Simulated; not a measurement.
# Relaxing V3P

The calculation used DFT PBE, scalar-relativistic, plane waves, PAW.

The start is a database structure of V3P, space group P4_2/n (No. 86).

The final relaxation ran on this input, with the default PAW datasets:

```yaml
crystal:
  lattice:
    - [9.2989842673, 0.0, 0.0]
    - [0.0, 9.2989842673, 0.0]
    - [0.0, 0.0, 4.72140799]
  atoms:
    - { symbol: V, position: [0.8521926, 0.01010661, 0.26311032] }
    - { symbol: V, position: [0.48989339, 0.3521926, 0.76311032] }
    - { symbol: V, position: [0.51010661, 0.6478074, 0.76311032] }
    - { symbol: V, position: [0.1478074, 0.98989339, 0.26311032] }
    - { symbol: V, position: [0.6478074, 0.48989339, 0.23688968] }
    - { symbol: V, position: [0.01010661, 0.1478074, 0.73688968] }
    - { symbol: V, position: [0.98989339, 0.8521926, 0.73688968] }
    - { symbol: V, position: [0.3521926, 0.51010661, 0.23688968] }
    - { symbol: V, position: [0.80429325, 0.28459297, 0.9902448] }
    - { symbol: V, position: [0.21540703, 0.30429325, 0.4902448] }
    - { symbol: V, position: [0.78459297, 0.69570675, 0.4902448] }
    - { symbol: V, position: [0.19570675, 0.71540703, 0.9902448] }
    - { symbol: V, position: [0.69570675, 0.21540703, 0.5097552] }
    - { symbol: V, position: [0.28459297, 0.19570675, 0.0097552] }
    - { symbol: V, position: [0.71540703, 0.80429325, 0.0097552] }
    - { symbol: V, position: [0.30429325, 0.78459297, 0.5097552] }
    - { symbol: V, position: [0.4168821, 0.90845807, 0.01842471] }
    - { symbol: V, position: [0.59154193, 0.9168821, 0.51842471] }
    - { symbol: V, position: [0.40845807, 0.0831179, 0.51842471] }
    - { symbol: V, position: [0.5831179, 0.09154193, 0.01842471] }
    - { symbol: V, position: [0.0831179, 0.59154193, 0.48157529] }
    - { symbol: V, position: [0.90845807, 0.5831179, 0.98157529] }
    - { symbol: V, position: [0.09154193, 0.4168821, 0.98157529] }
    - { symbol: V, position: [0.9168821, 0.40845807, 0.48157529] }
    - { symbol: P, position: [0.29190767, 0.52015128, 0.73435922] }
    - { symbol: P, position: [0.97984872, 0.79190767, 0.23435922] }
    - { symbol: P, position: [0.02015128, 0.20809233, 0.23435922] }
    - { symbol: P, position: [0.70809233, 0.47984872, 0.73435922] }
    - { symbol: P, position: [0.20809233, 0.97984872, 0.76564078] }
    - { symbol: P, position: [0.52015128, 0.70809233, 0.26564078] }
    - { symbol: P, position: [0.47984872, 0.29190767, 0.26564078] }
    - { symbol: P, position: [0.79190767, 0.02015128, 0.76564078] }
basis:
  ecutwfc: 420
kpoints:
  mp_grid: { grid: [4, 4, 8] }
hamiltonian:
  xc: pbe
scf:
  occupations: { method: gaussian, width: 0.1 }
output:
  forces: true
  stress: true
  eigenvalues: true
relax:
  adjacent_minimum: "off"
  f_tol: 0.01
  max_steps: 80
  cell: { stress_tol: 0.05 }
```

Launched as:

```bash
dft run input.yaml --threads 4 --pin off --max-ram 10240MiB --backend cpu --events-out ev --progress --plain --runs-dir out
```

Time: 5.4 min on 4 threads of Arm Neoverse V1 (shared host), peak memory 3.3 GiB.

End of the output:

```
SCF converged after 6 iterations
Free energy (F): -75965.111130 eV
Harris-Foulkes:  -75965.111130 eV  (|F-HF|=0.00e0)
Internal energy: -75964.986203 eV  (E = F + TS)
E sigma→0 (E₀):  -75965.048666 eV
Entropy (-TS):   -0.124927 eV (-3.904 meV/atom)
Fermi energy:    16.447758 eV
--- Per-component energies (eV) ---
  E_band       = -3286.426147
  E_kinetic    = 8692.771402
  E_local      = -23556.722480  (includes V_loc(G=0)·N_el)
  E_nonlocal   = -840.812778
  E_hartree    = 10860.812760
  E_xc         = -3653.196937
  E_vxc        = -4496.315210  (∫ρ·V_xc dr)
  E_paw        = -31260.859540  (= ΣΔE_a)
  E_vpaw       = -4806.978664  (= ΣTr[D̂ρ^β])
  E_aug_tail   = 0.006359  (compensation charges beyond the density's cutoff)
  E_ewald      = -36206.984990
  E_smearing   = -0.124927  (= −TS)
  E_closure    =  0.000000  (closes the sum)
  Σ components = -75965.111130   (vs F -75965.111130, Δ=0.00e0)
--- Forces (eV/Å), atoms counted from 1 ---
  atom   1  V     -0.00116218     0.00464798     0.00440489
  atom   2  V     -0.00464798    -0.00116218     0.00440489
  atom   3  V      0.00464798     0.00116218     0.00440489
  atom   4  V      0.00116218    -0.00464798     0.00440489
  atom   5  V      0.00116218    -0.00464798    -0.00440489
  atom   6  V      0.00464798     0.00116218    -0.00440489
  atom   7  V     -0.00464798    -0.00116218    -0.00440489
  atom   8  V     -0.00116218     0.00464798    -0.00440489
  atom   9  V      0.00466988     0.00336891     0.00077578
  atom  10  V     -0.00336891     0.00466988     0.00077578
  atom  11  V      0.00336891    -0.00466988     0.00077578
  atom  12  V     -0.00466988    -0.00336891     0.00077578
  atom  13  V     -0.00466988    -0.00336891    -0.00077578
  atom  14  V      0.00336891    -0.00466988    -0.00077578
  atom  15  V     -0.00336891     0.00466988    -0.00077578
  atom  16  V      0.00466988     0.00336891    -0.00077578
  atom  17  V     -0.00630795    -0.00643390    -0.00278157
  atom  18  V      0.00643390    -0.00630795    -0.00278157
  atom  19  V     -0.00643390     0.00630795    -0.00278157
  atom  20  V      0.00630795     0.00643390    -0.00278157
  atom  21  V      0.00630795     0.00643390     0.00278157
  atom  22  V     -0.00643390     0.00630795     0.00278157
  atom  23  V      0.00643390    -0.00630795     0.00278157
  atom  24  V     -0.00630795    -0.00643390     0.00278157
  atom  25  P     -0.00177844     0.00594121    -0.00456127
  atom  26  P     -0.00594121    -0.00177844    -0.00456127
  atom  27  P      0.00594121     0.00177844    -0.00456127
  atom  28  P      0.00177844    -0.00594121    -0.00456127
  atom  29  P      0.00177844    -0.00594121     0.00456127
  atom  30  P      0.00594121     0.00177844     0.00456127
  atom  31  P     -0.00594121    -0.00177844     0.00456127
  atom  32  P     -0.00177844     0.00594121     0.00456127
  max |Σ_I F_I| component: 7.81e-18 eV/Å
--- Stress (GPa, compression-positive) ---
        0.008303       0.000000       0.000000
        0.000000       0.008303       0.000000
        0.000000       0.000000       0.003576
  P = ⅓ Tr σ = 0.0067 GPa (0.067 kbar)
--- Relaxed structure (3 steps of the walk, 3 accepted, 1 SCFs on fresh bases) ---
  F+E_penalty+E_count = -75965.11112974 eV   max|allowed force component| = 6.434e-3 eV/Å   (the final SCF, on the basis selected at the relaxed cell)
  cell:  # Å, volume = 412.7850 Å³
    - [9.333565, 0.000000, 0.000000]
    - [0.000000, 9.333565, 0.000000]
    - [0.000000, 0.000000, 4.738369]
  atoms:
    - { symbol: V, position: [0.852376, 0.010333, 0.262887] }
    - { symbol: V, position: [0.489667, 0.352376, 0.762887] }
    - { symbol: V, position: [0.510333, 0.647624, 0.762887] }
    - { symbol: V, position: [0.147624, 0.989667, 0.262887] }
    - { symbol: V, position: [0.647624, 0.489667, 0.237113] }
    - { symbol: V, position: [0.010333, 0.147624, 0.737113] }
    - { symbol: V, position: [0.989667, 0.852376, 0.737113] }
    - { symbol: V, position: [0.352376, 0.510333, 0.237113] }
    - { symbol: V, position: [0.804436, 0.284332, 0.991111] }
    - { symbol: V, position: [0.215668, 0.304436, 0.491111] }
    - { symbol: V, position: [0.784332, 0.695564, 0.491111] }
    - { symbol: V, position: [0.195564, 0.715668, 0.991111] }
    - { symbol: V, position: [0.695564, 0.215668, 0.508889] }
    - { symbol: V, position: [0.284332, 0.195564, 0.008889] }
    - { symbol: V, position: [0.715668, 0.804436, 0.008889] }
    - { symbol: V, position: [0.304436, 0.784332, 0.508889] }
    - { symbol: V, position: [0.417136, 0.908334, 0.018330] }
    - { symbol: V, position: [0.591666, 0.917136, 0.518330] }
    - { symbol: V, position: [0.408334, 0.082864, 0.518330] }
    - { symbol: V, position: [0.582864, 0.091666, 0.018330] }
    - { symbol: V, position: [0.082864, 0.591666, 0.481670] }
    - { symbol: V, position: [0.908334, 0.582864, 0.981670] }
    - { symbol: V, position: [0.091666, 0.417136, 0.981670] }
    - { symbol: V, position: [0.917136, 0.408334, 0.481670] }
    - { symbol: P, position: [0.291734, 0.520463, 0.734575] }
    - { symbol: P, position: [0.979537, 0.791734, 0.234575] }
    - { symbol: P, position: [0.020463, 0.208266, 0.234575] }
    - { symbol: P, position: [0.708266, 0.479537, 0.734575] }
    - { symbol: P, position: [0.208266, 0.979537, 0.765425] }
    - { symbol: P, position: [0.520463, 0.708266, 0.265425] }
    - { symbol: P, position: [0.479537, 0.291734, 0.265425] }
    - { symbol: P, position: [0.791734, 0.020463, 0.765425] }
```

Total energies depend on the potentials used, so only differences within one code and one set of settings carry meaning.

The result has space group P4_2/n (No. 86). V on Wyckoff site g (8 atoms of the primitive cell) has 4 P at 2.36–2.45 Å and 2 V at 2.60–2.68 Å (next V at 2.76 Å); V on Wyckoff site g (8 atoms of the primitive cell) is coordinated by 2 P at 2.37–2.43 Å, 10 V at 2.58–2.95 Å and 1 P at 2.69 Å (next V at 3.19 Å); V on Wyckoff site g (8 atoms of the primitive cell) is coordinated by 1 V at 2.31 Å, 2 P at 2.38–2.41 Å and 11 V at 2.74–2.95 Å; around P lie 8 V at 2.36–2.45 Å and 1 V at 2.69 Å.

Against the elements it lies at -0.68 eV/atom. Formation energies are uncorrected and refer to the elements' standard structures at the same level.

The k mesh leaves about 4 meV/atom of noise in metals.

Symmetry constrained the relaxation, so the result can be a saddle point.